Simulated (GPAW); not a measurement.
HoAs in GPAW: convergence with bands over the usual count

Crystal: HoAs.

```
CELL_PARAMETERS angstrom
0.00000 2.88450 2.88450
2.88450 0.00000 2.88450
2.88450 2.88450 0.00000
ATOMIC_POSITIONS crystal
Ho 0.50000 0.50000 0.50000
As 0.00000 0.00000 0.00000
```

```yaml
Program: GPAW 26.7.0
Task: convergence study
Functional: PBE
Potentials_or_basis: GPAW PAW data sets (gpaw-data 1.2.1)
Cutoff: 800 eV
Basis: pw
k_mesh: 6 × 6 × 6
Occupations: fermi-dirac, width 0.05 eV
Spin: collinear spin, ferromagnetic start
Starting_moments: "[4.0, 0.0] μB"
```

These are the settings of the first run; the series varies bands over the usual count, with any setting tied to it.

Hardware: 1 thread of Arm Neoverse V1, with other jobs on the host.

```tsv
bands over the usual count	energy less the tightest run, at zero smearing (meV/atom)	SCF cycles	CPU time (s)	peak memory (GiB)
0.72	0.00	17	60	0.22
0.8	0.00	17	66	0.22
0.9	0.00	17	74	0.23
1	0.00	17	84	0.23
1.3	0.00	17	110	0.24
1.7	0.00	16	130	0.25
2.5	0.00	16	200	0.29
```

Against the tightest run, the energy stays within 1 meV/atom from 0.72 on. The tightest run that finished is the yardstick and may itself not be fully converged.

Caveat, for the tightest run too: one-centre terms of the f shell are cut off; the magnetic or orbital state may not be the lowest. The state reached can hang on the start; a lower one may exist.
